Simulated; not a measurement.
Runs of the program on ZrGeSe. It takes space group P4/nmm (No. 129, tetragonal). Conventional cell: a = 3.690 Å, b = 3.690 Å, c = 8.240 Å, α = 90.00°, β = 90.00°, γ = 90.00°. Zr (site symmetry 4mm) has 5 Se at 2.77 to 2.88 Å and 4 Ge at 2.88 Å as nearest neighbours. Se (site symmetry 4mm) has 5 Zr at 2.77 to 2.88 Å as nearest neighbours. Around Ge (site symmetry -4m2) lie 4 Ge at 2.61 Å and 4 Zr at 2.88 Å.

```tsv
level	gap on the mesh (eV)	pressure (GPa)	relaxed volume (Å³/atom)
r2SCAN	none	0.0	19.28
r2SCAN+D4	none	0.0	(b)
r2SCAN+rVV10	none	0.0	19.08
r2SCAN+D3(BJ)	none	0.0	18.95
r2SCAN+D3(BJ)-ATM	none	0.0	(a)
```

Alike in all rows: task relaxation of cell and atoms; potentials or basis built-in PAW; no spin polarisation; cell relaxed; k mesh 7 × 7 × 4; cutoff (eV) 500; smearing fermi-dirac 0.05 eV.

Problem. Estimate the missing entries.

Solution. (a) 19.05; (b) 19.11.

Caveats: the plane-wave basis is chosen anew once the cell has moved, so the energies of steps on either side of that aren't comparable; the PAW data sets come from PBE, with cores solved anew for the run's functional, which leaves a small shift of forces and pressure; pairwise dispersion overbinds metals, which lowers pressure and volume (some runs); the dispersion damping was fitted for another functional or another form of the correction (some runs).

A k mesh can miss the band edges, and the runs leave out spin-orbit coupling on Ge, Se, Zr.

A gap of «none» marks a metal or a gap under the smearing width.

Run times: 5 timed runs behind this (inputs of 6 atoms) took 2 to 2.6 min of wall time each (median 2.3 min), on 2 threads of Arm Neoverse V1. Of these: r2SCAN cell relaxation, 2 min; r2SCAN+D4 cell relaxation, 2.3 min; r2SCAN+D3(BJ) cell relaxation, 2.4 min. Each time covers all that its run computed. The hosts were shared, so the times are rough. The program was a development build.
